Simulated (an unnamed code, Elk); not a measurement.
## Deep levels in InTe

```xyz
2
Lattice="0.0000 2.8850 2.8850 2.8850 0.0000 2.8850 2.8850 2.8850 0.0000" Properties=species:S:1:pos:R:3 pbc="T T T"
In    0.0000    0.0000    0.0000
Te    2.8850    2.8850    2.8850
```

Atom numbers follow the list: In1, Te2.

Conventional cell: a = 5.770 Å, b = 5.770 Å, c = 5.770 Å, α = 90.00°, β = 90.00°, γ = 90.00°. Around In (atom 1) lie 6 Te at 2.88 Å. Around Te (atom 2) lie 6 In at 2.88 Å.

The geometry is COD entry 1537681, unchecked; take it as a test cell.

All numbers below come from Elk 11.2.3 with local patches, DFT, PBE, all-electron APW+lo, Dirac cores, scalar-relativistic bands.

Sampling and basis: a Γ-centred 10×10×10 k mesh, Fermi–Dirac smearing of 0.0272 eV, R·Kmax = 8 on the mean sphere radius, lmax = 10, no spin polarisation; the unnamed code's LAPW agrees with Elk's plain run of this crystal in finding no gap (where the two part, Elk's levels and gaps are left out).

Levels are Kohn–Sham eigenvalues in eV below the Fermi level. Cores are solved by the Dirac equation on point nuclei, without Breit or QED terms; the bands are scalar-relativistic. These are initial-state values: measured binding energies are usually larger (except deep s levels of the heaviest atoms), while splittings and shifts carry over better.

In1 (sphere radius 2.51 bohr, 47.27 e inside): 1s 27733.9, 2s 4148.6, 2p1/2 3868.5, 2p3/2 3657.6, 3s 784.55, 3p1/2 671.53, 3p3/2 633.43, 3d3/2 433.61, 3d5/2 425.81, 4s 116.19
Te2 (sphere radius 2.51 bohr, 49.84 e inside): 1s 31603.1, 2s 4841.5, 2p1/2 4535.7, 2p3/2 4261.2, 3s 960.35, 3p1/2 834.66, 3p3/2 783.50, 3d3/2 561.89, 3d5/2 551.19, 4s 160.33, 4p1/2 117.15, 4p3/2 107.44

(1) What are the spin–orbit splittings of the core shells of Te2?

Shifts from these values (positive: deeper below the Fermi level) under changes of the run:

| change | In1 1s (eV) | In1 4s (eV) | Te2 1s (eV) | Te2 4p3/2 (eV) |
| --- | --- | --- | --- | --- |
| functional AM05 | -31.02 | -0.29 | -33.42 | -0.26 |
| volume scaled by 0.95 | +0.17 | +0.20 | +0.19 | +0.22 |
| volume scaled by 1.05 | -0.14 | -0.17 | -0.16 | -0.19 |
| functional revPBE | +1.14 | +0.06 | +1.21 | +0.07 |

Answers

(1) 2p 274.5 eV, 3p 51.2 eV, 3d 10.7 eV, 4p 9.7 eV.

Wall times with 2 atoms in the input: unnamed code, 19 s, on one thread of Arm Neoverse N1 (where recorded). The times give a sense of scale. Some hosts were shared, so the times are rough. The unnamed code was a development build.
